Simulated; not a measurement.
Crystal: KCoF3.

```xyz
5
Lattice="4.0710 0.0000 0.0000 0.0000 4.0710 0.0000 0.0000 0.0000 4.0710" Properties=species:S:1:pos:R:3 pbc="T T T"
Co    2.0355    2.0355    2.0355
K     0.0000    0.0000    0.0000
F     2.0355    2.0355    0.0000
F     2.0355    0.0000    2.0355
F     0.0000    2.0355    2.0355
```

Program: an electronic-structure code. Alike in all runs: task single point; level PBE; potentials or basis built-in PAW; spin collinear, ferromagnetic start; cell as given; k mesh 6 × 6 × 6; cutoff (eV) 420; smearing fermi-dirac 0.05 eV.

Order these runs on this cell by their pressure, lowest first.
A. fixed moment (μB) 3.0
B. fixed moment (μB) 2.0
C. fixed moment (μB) 4.0
D. fixed moment (μB) 1.0

D (-2.4 GPa), B (-0.6 GPa), A (2.2 GPa), C (7.6 GPa).

Caveats: the total moment is fixed, so each spin has its own Fermi level; a cell with one magnetic atom can't hold antiferromagnetic order, which such compounds often take; the thresholds are loose for stress.

Run times: 4 timed runs behind this (PBE single point; inputs of 5 atoms) took 4.5 to 5.6 s of wall time each, on 2 threads of Intel Xeon Platinum 8259CL (Skylake/Cascade Lake). The hosts were shared, and the program was a development build.
